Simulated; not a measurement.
A plane-wave DFT run (scalar-relativistic PAW potentials unless the input names others): input and command.

```yaml
crystal:
  lattice:
    - [7.0308266834, -1.7744068446, 0.1028771766]
    - [7.0308266834, 1.7744068446, 0.1028771766]
    - [-1.3601946507, 0.0, 8.19206314]
  atoms:
    - { symbol: Hf, position: [0.9672211256, 0.9672211256, 0.1993808322] }
    - { symbol: Hf, position: [0.3601458691, 0.3601458691, 0.5309492621] }
    - { symbol: Hf, position: [0.302692956, 0.302692956, 0.8689086824] }
    - { symbol: Hf, position: [0.6955245257, 0.6955245257, 0.1292204284] }
    - { symbol: Hf, position: [0.6367269809, 0.6367269809, 0.4795969445] }
    - { symbol: Hf, position: [0.0360495952, 0.0360495952, 0.8127029337] }
    - { symbol: "N", position: [0.466329765, 0.466329765, 0.349006686] }
    - { symbol: "N", position: [0.828911092, 0.828911092, 0.0320299446] }
    - { symbol: "N", position: [0.876331856, 0.876331856, 0.7080943497] }
    - { symbol: "N", position: [0.2052593629, 0.2052593629, 0.6197379509] }
    - { symbol: "N", position: [0.1269953094, 0.1269953094, 0.2755405142] }
    - { symbol: "N", position: [0.1710723685, 0.1710723685, 0.9600727869] }
    - { symbol: O, position: [0.7846461736, 0.7846461736, 0.3808404838] }
    - { symbol: O, position: [0.5362446707, 0.5362446707, 0.6630218822] }
    - { symbol: O, position: [0.5058493494, 0.5058493494, 0.9908983183] }
basis:
  ecutwfc: 420
kpoints:
  mp_grid: { grid: [8, 8, 4] }
hamiltonian:
  xc: pbesol
scf:
  occupations: { method: gaussian, width: 0.02 }
  conv_thr: 60
  max_iter: 80
output:
  forces: true
  eigenvalues: true
  stress: true
```

```bash
dft run input.yaml --threads 4 --pin off --max-ram 7168MiB --backend cpu --events-out ev --progress --plain --runs-dir out
```

**Question.** What will the program do with this input?

**Answer.** The program refuses it, because of a keyword of another program (scf.conv_thr: not typed → 60). Without that key it is accepted.

Abridged log:
```
Error: YAML parse error: error: line 30 column 3: unknown field `conv_thr`, expected one of max_iter, algorithm, n_extra_bands, self_checks, convergence, lower_state_search, omitted_lower_state_checks, lower_solution_reach, mixing, occupations, eigensolver, initial_density, exx
  --> <input>:30:3
   |
28 | scf:
29 |   occupations: { method: gaussian, width: 0.02 }
30 |   conv_thr: 60
   |   ^ unknown field `conv_thr`, expected one of max_iter, algorithm, n_extra_bands, self_checks, convergence, lower_state_search, omitted_lower_state_checks, lower_solution_reach, mixing, occupations, eigensolver, initial_density, exx
31 |   max_iter: 80
32 | output:
   |
```